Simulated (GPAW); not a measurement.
Wanted: an ASE script for a GPAW 26.7.0 run.

| Quantity | Value |
| --- | --- |
| Task | relaxation of cell and atoms |
| Functional | revPBE |
| Dispersion | D3(BJ) |
| Potentials or basis | the program's PAW data sets (release 1.2.1) made for this functional |
| Cutoff | 600 eV |
| Basis | pw |
| k mesh | 8 × 8 × 8 |
| Occupations | fermi-dirac, width 0.05 eV |
| Spin | no spin polarisation |
| Maxiter | 150 |
| Optimizer | BFGS |
| Fmax | 0.02 eV/Å |
| Max steps | 60 |
| Convergence | density=1e-05 forces=0.0001 |

The structure of Ge lies in Ge.xyz:

```xyz
2
Lattice="-2.4958980000 2.6508630000 1.4369470000 2.4958980000 -2.6508630000 1.4369470000 2.4958980000 2.6508630000 -1.4369470000" Properties=species:S:1:pos:R:3 pbc="T T T"
Ge     0.0000000000      1.3254315000      0.1840930280
Ge     2.4958980000      1.3254315000      1.2528539720
```

This isn't the form of Ge at room conditions, which is diamond.

The input as run:

run.py

```python
from ase.calculators.mixing import SumCalculator
from ase.filters import FrechetCellFilter
from ase.io import read, write
from ase.optimize import BFGS
from dftd3.ase import DFTD3
from gpaw import GPAW, PW

atoms = read('Ge.xyz')

calc = GPAW(mode=PW(600),
            xc='revPBE',
            kpts={'size': (8, 8, 8), 'gamma': True},
            occupations={'name': 'fermi-dirac', 'width': 0.05},
            nbands=11,
            convergence={'density': 1e-05, 'forces': 0.0001},
            maxiter=150,
            txt='gpaw.txt')
atoms.calc = SumCalculator([calc, DFTD3(method='revpbe', damping='d3bj')])
opt = BFGS(FrechetCellFilter(atoms), trajectory='relax.traj', logfile='-')
done = opt.run(fmax=0.02, steps=60)
calc.write('gs.gpw')
write('result.traj', atoms)
print('Converged:', done)
print('Cell:', atoms.cell.cellpar().round(4))
print('Volume:', round(atoms.get_volume(), 4))
print(atoms.get_scaled_positions().round(5))
```

Potentials or basis: the program's PAW data sets (release 1.2.1) made for this functional, pw.

Command:

```sh
$ OMP_NUM_THREADS=1 python run.py
```

It gave:

```yaml
Relaxed_volume: 18.11 Å³/atom
Relaxed_cell: a = 3.841 Å, b = 3.841 Å, c = 3.841 Å, α = 101.21°, β = 94.70°, γ = 136.36°
Space_group_after_relaxing_to_0.05_Å: Imma (No. 74)
Energy_gained_by_relaxing: 11.6 meV/atom
Ionic_steps: 7
Pressure_after_relaxing: -0.1 GPa
Largest_force_after_relaxing: 0.011 eV/Å
Band_gap_on_the_k_mesh: none (metal or under the smearing width)
Dispersion_energy_per_atom: -0.702 eV
```

Caveat: the real-space grid changes only in steps as the cell moves; pairwise dispersion overbinds metals, which lowers pressure and volume.

Wall time 3.7 min on 1 thread of Arm Neoverse V2 (shared host), peak memory 0.26 GiB.
